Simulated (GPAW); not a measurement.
The system is AlN.

```
Al N
1.0
     0.00000    2.03452    2.03452
     2.03452    0.00000    2.03452
     2.03452    2.03452    0.00000
Al N
1 1
Direct
  0.50000 0.50000 0.50000
  0.00000 0.00000 0.00000
```

Measurements of this composition are mostly on another form, of space group No. 186.

- Program: GPAW 26.7.0
- Task: relaxation of cell and atoms
- Functional: revPBE
- Dispersion: D3(BJ)
- Potentials or basis: the program's PAW data sets (release 1.2.1) made for this functional
- Cutoff: 800 eV
- Basis: pw
- k mesh: 11 × 11 × 11
- Occupations: fermi-dirac, width 0.05 eV
- Spin: no spin polarisation

At the start: pressure -8.2 GPa; volume 8.42 Å³/atom.

Q: How do energy, volume and symmetry change on relaxing?

A: Over 3 steps the energy falls by 5.6 meV/atom and the volume is 8.15 Å³/atom (-3.2 %); space group Fm-3m (No. 225, to 0.05 Å).

Step by step:
| step | energy change (eV) | largest force (eV/Å) | pressure (GPa) | volume (Å³) |
| --- | --- | --- | --- | --- |
| 1 | 0.0000 | 0.0000 | -8.18 | 16.84 |
| 2 | -0.0061 | 0.0000 | -5.93 | 16.69 |
| 3 | -0.0112 | 0.0000 | 0.19 | 16.30 |

Final structure:
```
CELL_PARAMETERS angstrom
0.00000 2.01246 2.01246
2.01246 0.00000 2.01246
2.01246 2.01246 0.00000
ATOMIC_POSITIONS crystal
Al 0.50000 0.50000 0.50000
N 0.00000 0.00000 0.00000
```

Caveat: the real-space grid changes only in steps as the cell moves.

Cost: the revPBE+D3(BJ) cell relaxation behind this (2 atoms in its input) needed 21 s of wall time on one thread of Arm Neoverse V2. The host was shared with other jobs, which can slow a run.
